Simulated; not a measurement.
## What DFT gives for Rb$_{2}$HfF$_{6}$

```
Hf F Rb
1.0
     6.18313    0.00000    0.00000
    -3.09157    5.35475    0.00000
     0.00000    0.00000    4.85357
Hf F Rb
1 6 2
Direct
  0.00000 0.00000 0.00000
  0.16700 0.83300 0.20600
  0.16700 0.33400 0.20600
  0.66600 0.83300 0.20600
  0.83300 0.16700 0.79400
  0.33400 0.16700 0.79400
  0.83300 0.66600 0.79400
  0.33330 0.66670 0.69100
  0.66670 0.33330 0.30900
```

Method: PBE, no spin polarisation; PAW, plane waves to 420 eV, 5×5×5 Γ-centred mesh, fermi-dirac occupations (width 0.0556 eV), atoms fixed.

Describe some of the short contacts.

Hf–F at 2.05 Å: least valence density 0.72 e/Å³ and ELF 0.22 there. Rb–F at 2.95 Å: least valence density 0.08 e/Å³ and ELF 0.03 there, a closed-shell (ionic or weak) contact. Both are smooth PAW fields, read partly inside the augmentation spheres.

Is it stable against the elements?

-3.38 eV an atom against the elements' usual phases (free molecules for gases, crystals otherwise, with no correction for O₂ or N₂), so it is bound against them; other compounds may still compete. Relaxing would lower it.

Which orbitals make up the band edges?

Within 0.7 eV of the edges, the states project mainly on F p (98 %) below the gap and on Hf d (68 %) and F p (14 %) above it.

Is there a gap, and of what kind?

The gap is 6.35 eV, direct at the points sampled.

Where is the largest force?

The largest is on F2 (and as large on other atoms): 0.80 eV/Å, components (-0.66, 0.38, 0.24). It makes 47° with the line to a nearest neighbour, Hf1 at 2.05 Å.

Is the cell too large or too small?

The pressure is -0.9 GPa (compression positive), so with the atoms held at these fractions the cell would first shrink; the forces are large, so a full relaxation may end otherwise. The principal stresses -2.0, -2.0, 1.1 GPa differ, so its shape would change too.

How is the charge shared?

Bader charges in e: Rb +0.91, Hf +2.79, F -0.77. In the mean Hf gives up most and F takes most.

Origin: a database entry at a rescaled volume.

Cost: the run behind this (9 atoms in its input) needed 76 s of wall time on one thread (processor not recorded). The program was a development build.
